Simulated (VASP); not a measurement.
# AlP: dielectric tensor with LDA

**What was measured.**

A printed reference work, data compilation reports, for a bulk crystal of AlP at 4.2 K: band gap 2.505 eV (indirect).

From a printed reference work, textbook, for a bulk crystal of AlP: high-frequency dielectric constant 7.56.

The system is AlP.

```
P Al
1.0
     0.00000    2.72550    2.72550
     2.72550    0.00000    2.72550
     2.72550    2.72550    0.00000
P Al
1 1
Cartesian
  4.0882 4.0882 4.0882
  0.0000 0.0000 0.0000
```

- Program: VASP 6.6.1
- Task: dielectric tensor
- Functional: LDA
- Potentials or basis: VASP PAW LDA potentials, release 64 (P, Al)
- Cutoff: 800 eV
- k mesh: 12 × 12 × 12
- Occupations: gaussian, width 0.01 eV
- Spin: no spin polarisation
- Further INCAR settings: ALGO = Normal; EDIFF = 1e-08

The band gap on the k mesh is 1.43 eV, indirect (least direct gap 3.16 eV) and the electronic dielectric tensor (diagonal) is 8.37. The born charges (mean of the diagonal) is P -2.22; Al +2.22 e.

Levels at points of the mesh, in eV from the valence-band top:
```tsv
k point	band 1	band 2	band 3	band 4	band 5	band 6	band 7	band 8
(0.00, 0.00, 0.00)	-11.53	0.00	0.00	0.00	3.16	4.48	4.48	4.48
(0.50, 0.00, 0.00)	-9.82	-5.60	-0.77	-0.77	2.69	4.73	4.73	8.08
(0.50, 0.50, 0.00)	-9.15	-5.37	-2.13	-2.13	1.43	2.33	10.93	10.93
```

Electronic dielectric tensor:
```
8.37 0.00 0.00
0.00 8.37 0.00
0.00 0.00 8.37
```

Born effective charge tensors (e):
atom 1, P
```
-2.22  0.00  0.00
 0.00 -2.22  0.00
 0.00  0.00 -2.22
```
atom 2, Al
```
2.22 0.00 0.00
0.00 2.22 0.00
0.00 0.00 2.22
```

Run time: 6.5 min on 1 thread of Intel(R) Xeon(R) Platinum 8559C (Emerald Rapids), on a shared host, peak memory 0.51 GiB.

A measured gap of AlP is 2.505 eV (indirect; 4.2 K; a printed reference work, data compilation); the calculated 1.43 eV misses it by -1.07 eV. The value is that of LDA on a finite k mesh, which can miss the band edges, without temperature or zero-point motion. Semilocal functionals fall short of measured gaps as a rule. Measured high-frequency dielectric constant of AlP: 7.56 (a printed reference work, textbook). This calculation gives 8.37 (+10.7 %).
